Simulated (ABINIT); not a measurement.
# WO3 (Pm-3m) in ABINIT: convergence with k mesh

Aim: find how far k mesh must go before the results for WO3 settle, at PBE. This setting moves, with any that are tied to it; all else stays.

All numbers are computed with ABINIT 10.8.3 (patched build); they aren't measurements. Logs are shortened: lines on timing, memory, paths and dates and some standing lists are left out, and cuts for length are marked. The log counts tension as positive stress, the text compression.

**1. The crystal as given**

Symmetry: Pm-3m, No. 221, cubic system. The conventional cell has a = 3.806 Å, b = 3.806 Å, c = 3.806 Å, α = 90.00°, β = 90.00°, γ = 90.00°. W (site symmetry m-3m) has 6 O at 1.90 Å as nearest neighbours. O (site symmetry 4/mmm) has 2 W at 1.90 Å as nearest neighbours.

The cell comes from a database or a generator and needn't be the stable form of this composition.

**2. With k mesh 1 × 1 × 1**

The input, run.abi:

```
# Pseudopotentials
pp_dirpath "./"
pseudos "W.GGA_PBE-JTH.xml, O.GGA_PBE-JTH.xml"

# Structure
acell 7.1926845517 7.1926845517 7.1926845517
rprim
     1.0000000000     0.0000000000     0.0000000000
     0.0000000000     1.0000000000     0.0000000000
     0.0000000000     0.0000000000     1.0000000000
ntypat 2
znucl 74 8
natom 4
typat 1 2 2 2
xred
     0.0000000000     0.0000000000     0.0000000000
     0.5000000000     0.0000000000     0.0000000000
     0.0000000000     0.5000000000     0.0000000000
     0.0000000000     0.0000000000     0.5000000000

# Plane-wave basis
ecut 23.0
pawecutdg 45.0
pawxcdev 0
pawovlp 30

# k points
kptopt 1
ngkpt 1 1 1
nshiftk 1
shiftk 0.0 0.0 0.0

# Exchange and correlation
ixc 11

# Bands and occupations
nband 20
occopt 7
tsmear 0.00367493

# SCF cycle
nstep 100
tolvrs 1.0e-9

# Output
iomode 3
prtwf 0
prtden 0
prteig 0
prtebands 0
enunit 1
```

Potentials or basis: JTH PAW PBE v2.0.

Started as:

```bash
> abinit run.abi > log 2>&1
```

run.abo:

```text
.Version 10.8.3 of ABINIT
 Symmetries : space group Pm -3 m (#221); Bravais cP (primitive cubic)
================================================================================
 Values of the parameters that define the memory need of the present run
     intxc =       0    ionmov =       0      iscf =      17    lmnmax =      18
     lnmax =       6     mgfft =      32  mpssoang =       3    mqgrid =    3001
     natom =       4  nloc_mem =       2    nspden =       1   nspinor =       1
    nsppol =       1      nsym =      48    n1xccc =       1    ntypat =       2
    occopt =       7   xclevel =       2
       mpw =         968          nfft =       32768          nkpt =           1
 PAW method is used; the additional fine FFT grid is defined by:
   mgfftf=        45    nfftf =     91125
================================================================================
================================================================================

--------------------------------------------------------------------------------
------------- Echo of variables that govern the present computation ------------
--------------------------------------------------------------------------------
 -outvars: echo values of preprocessed input variables --------
            acell      7.1926845517E+00  7.1926845517E+00  7.1926845517E+00 Bohr
              amu      1.83850000E+02  1.59994000E+01
             ecut      2.30000000E+01 Hartree
           enunit           1
              ixc          11
         kptrlatt        1    0    0      0    1    0      0    0    1
          kptrlen      7.19268455E+00
            natom           4
            nband          20
            ngfft          32      32      32
          ngfftdg          45      45      45
             nkpt           1
            nstep         100
             nsym          48
           ntypat           2
           occopt           7
[... 241 lines left out ...]
PAW spherical_terms :  7.31162260301005E+00
internal            : -1.16619005415276E+02
'-kT*entropy'       : -1.19959423144223E-02
total_energy        : -1.16631001357590E+02
total_energy_eV     : -3.17369122619693E+03
...

--- !EnergyTermsDC
iteration_state     : {dtset: 1, }
comment             : '"Double-counting" decomposition of free energy'
band_energy         : -1.73897027802421E+01
Ewald energy        : -7.20671787295565E+01
psp_core            :  5.23268931888490E+00
xc_dc               : -3.97970573509347E+01
PAW spherical_terms :  7.40224824848443E+00
internal            : -1.16619001293364E+02
'-kT*entropy'       : -1.19959423144223E-02
total_energy_dc     : -1.16630997235678E+02
total_energy_dc_eV  : -3.17369111403399E+03
...

--- !EnergyTermsWithPAWCore
iteration_state     : {dtset: 1, }
comment             : 'Components of total free energy, including PAW core contributions'
Total energy        : -1.63678666373119E+04
Total energy DC     : -1.63678666331900E+04
Total energy (eV)   : -4.45392341090602E+05
Total energy DC (eV): -4.45392340978439E+05
...

 Cartesian components of stress tensor (hartree/bohr^3)
  sigma(1 1)= -2.29605358E-03  sigma(3 2)=  0.00000000E+00
  sigma(2 2)= -2.29605358E-03  sigma(3 1)=  0.00000000E+00
  sigma(3 3)= -2.29605358E-03  sigma(2 1)=  0.00000000E+00

-Cartesian components of stress tensor (GPa)         [Pressure=  6.7552E+01 GPa]
- sigma(1 1)= -6.75522284E+01  sigma(3 2)=  0.00000000E+00
- sigma(2 2)= -6.75522284E+01  sigma(3 1)=  0.00000000E+00
- sigma(3 3)= -6.75522284E+01  sigma(2 1)=  0.00000000E+00

== END DATASET(S) ==============================================================
================================================================================

 -outvars: echo values of variables after computation  --------
            acell      7.1926845517E+00  7.1926845517E+00  7.1926845517E+00 Bohr
           etotal     -1.1663099724E+02
            fcart     -0.0000000000E+00 -0.0000000000E+00 -0.0000000000E+00
                      -0.0000000000E+00 -0.0000000000E+00 -0.0000000000E+00
                      -0.0000000000E+00 -0.0000000000E+00 -0.0000000000E+00
                      -0.0000000000E+00 -0.0000000000E+00 -0.0000000000E+00
           strten     -2.2960535764E-03 -2.2960535764E-03 -2.2960535764E-03
                       0.0000000000E+00  0.0000000000E+00  0.0000000000E+00
           xangst      0.0000000000E+00  0.0000000000E+00  0.0000000000E+00
                       1.9031023737E+00  0.0000000000E+00  0.0000000000E+00
                       0.0000000000E+00  1.9031023737E+00  0.0000000000E+00
                       0.0000000000E+00  0.0000000000E+00  1.9031023737E+00
             xred      0.0000000000E+00  0.0000000000E+00  0.0000000000E+00
                       5.0000000000E-01  0.0000000000E+00  0.0000000000E+00
                       0.0000000000E+00  5.0000000000E-01  0.0000000000E+00
                       0.0000000000E+00  0.0000000000E+00  5.0000000000E-01
 Calculation completed.
```

It took 19 s on 1 thread of Arm Neoverse V2, shared host; peak memory 0.1 GiB.

Results:

- Free energy: -3173.6911 eV
- Pressure: 67.6 GPa

**3. With k mesh 2 × 2 × 2**

Edit run.abi of step 2 so:

```diff
@@ -28,3 +28,3 @@
 kptopt 1
-ngkpt 1 1 1
+ngkpt 2 2 2
 nshiftk 1
```

Potentials or basis: JTH PAW PBE v2.0.

Started as:

```bash
> abinit run.abi > log 2>&1
```

Run time: 13 s. Hardware: 1 thread of Arm Neoverse V2, shared host; peak memory 0.1 GiB.

The run converged. Its results:

```
Free energy : -3197.3108 eV
Pressure    : 7.6 GPa
```

**4. With k mesh 3 × 3 × 3**

Edit run.abi of step 3 so:

```diff
@@ -28,3 +28,3 @@
 kptopt 1
-ngkpt 2 2 2
+ngkpt 3 3 3
 nshiftk 1
```

Started as:

```bash
> abinit run.abi > log 2>&1
```

Wall time 12 s (1 thread of Arm Neoverse V2, shared host); peak memory 0.11 GiB.

It converged, with:

```
Free energy            : -3198.6858 eV
Pressure               : 5.2 GPa
Band gap on the k mesh : 0.76 eV, indirect (least direct gap 1.48 eV)
```

**5. With k mesh 4 × 4 × 4**

Edit run.abi of step 4 so:

```diff
@@ -28,3 +28,3 @@
 kptopt 1
-ngkpt 3 3 3
+ngkpt 4 4 4
 nshiftk 1
```

Started as:

```bash
> abinit run.abi > log 2>&1
```

Run time: 20 s. Hardware: 1 thread of Arm Neoverse V2, shared host; peak memory 0.11 GiB.

Results (log left out):

| Quantity | Value |
| --- | --- |
| Free energy | -3198.9131 eV |
| Pressure | 4.9 GPa |
| Band gap on the k mesh | 0.56 eV, indirect (least direct gap 1.59 eV) |

**6. With k mesh 5 × 5 × 5**

Edit run.abi of step 5 so:

```diff
@@ -28,3 +28,3 @@
 kptopt 1
-ngkpt 4 4 4
+ngkpt 5 5 5
 nshiftk 1
```

Potentials or basis: JTH PAW PBE v2.0.

Started as:

```bash
> abinit run.abi > log 2>&1
```

Run time: 20 s. Hardware: 1 thread of Arm Neoverse V2, shared host; peak memory 0.11 GiB.

Results (log left out):

```yaml
Free_energy: -3198.9647 eV
Pressure: 4.9 GPa
Band_gap_on_the_k_mesh: 0.72 eV, indirect (least direct gap 1.63 eV)
```

**7. With k mesh 6 × 6 × 6**

Edit run.abi of step 6 so:

```diff
@@ -28,3 +28,3 @@
 kptopt 1
-ngkpt 5 5 5
+ngkpt 6 6 6
 nshiftk 1
```

Started as:

```bash
> abinit run.abi > log 2>&1
```

Run time: 33 s. Hardware: 1 thread of Arm Neoverse V2, shared host; peak memory 0.12 GiB.

The run converged. Its results:

```
Free energy            : -3198.9781 eV
Pressure               : 4.9 GPa
Band gap on the k mesh : 0.61 eV, indirect (least direct gap 1.64 eV)
```

**8. With k mesh 7 × 7 × 7**

Edit run.abi of step 7 so:

```diff
@@ -28,3 +28,3 @@
 kptopt 1
-ngkpt 6 6 6
+ngkpt 7 7 7
 nshiftk 1
```

Started as:

```bash
> abinit run.abi > log 2>&1
```

It took 40 s on 1 thread of Arm Neoverse V2, shared host; peak memory 0.12 GiB.

Results (log left out):

- Free energy: -3198.9818 eV
- Pressure: 4.9 GPa
- Band gap on the k mesh: 0.68 eV, indirect (least direct gap 1.64 eV)

**9. With k mesh 9 × 9 × 9**

Edit run.abi of step 8 so:

```diff
@@ -28,3 +28,3 @@
 kptopt 1
-ngkpt 7 7 7
+ngkpt 9 9 9
 nshiftk 1
```

Potentials or basis: JTH PAW PBE v2.0.

Started as:

```bash
> abinit run.abi > log 2>&1
```

Wall time 48 s (1 thread of Arm Neoverse V2, shared host); peak memory 0.14 GiB.

It converged, with:

```
Free energy            : -3198.9837 eV
Pressure               : 4.9 GPa
Band gap on the k mesh : 0.66 eV, indirect (least direct gap 1.64 eV)
```

**10. With k mesh 10 × 10 × 10**

Edit run.abi of step 9 so:

```diff
@@ -28,3 +28,3 @@
 kptopt 1
-ngkpt 9 9 9
+ngkpt 10 10 10
 nshiftk 1
```

Started as:

```bash
> abinit run.abi > log 2>&1
```

Run time: 72 s. Hardware: 1 thread of Arm Neoverse V2, shared host; peak memory 0.17 GiB.

The run converged. Its results:

```
Free energy            : -3198.9839 eV
Pressure               : 4.9 GPa
Band gap on the k mesh : 0.62 eV, indirect (least direct gap 1.65 eV)
```

**11. Summary**

```csv
k mesh,"energy less the tightest run, at zero smearing (meV/atom)",pressure (GPa),SCF cycles,CPU time (s),peak memory (GiB)
1 × 1 × 1,6364.00,67.55,49,19,0.1
2 × 2 × 2,421.84,7.58,24,13,0.1
3 × 3 × 3,74.53,5.22,19,12,0.11
4 × 4 × 4,17.71,4.95,20,20,0.11
5 × 5 × 5,4.81,4.90,18,20,0.11
6 × 6 × 6,1.46,4.89,19,33,0.12
7 × 7 × 7,0.52,4.90,22,40,0.12
9 × 9 × 9,0.06,4.90,16,48,0.14
10 × 10 × 10,0.00,4.90,16,72,0.17
```

Against the tightest run, the energy stays within 1 meV/atom from 7 × 7 × 7 on; the pressure stays within 0.1 GPa from 4 × 4 × 4 on. Meshes of other sizes hit other points, so gaps and Fermi surfaces needn't settle smoothly. The tightest run that finished is the yardstick and may itself not be fully converged.

Caveats: spin-orbit coupling is left out, which moves the levels of the heavy elements; the atomic spheres overlap.
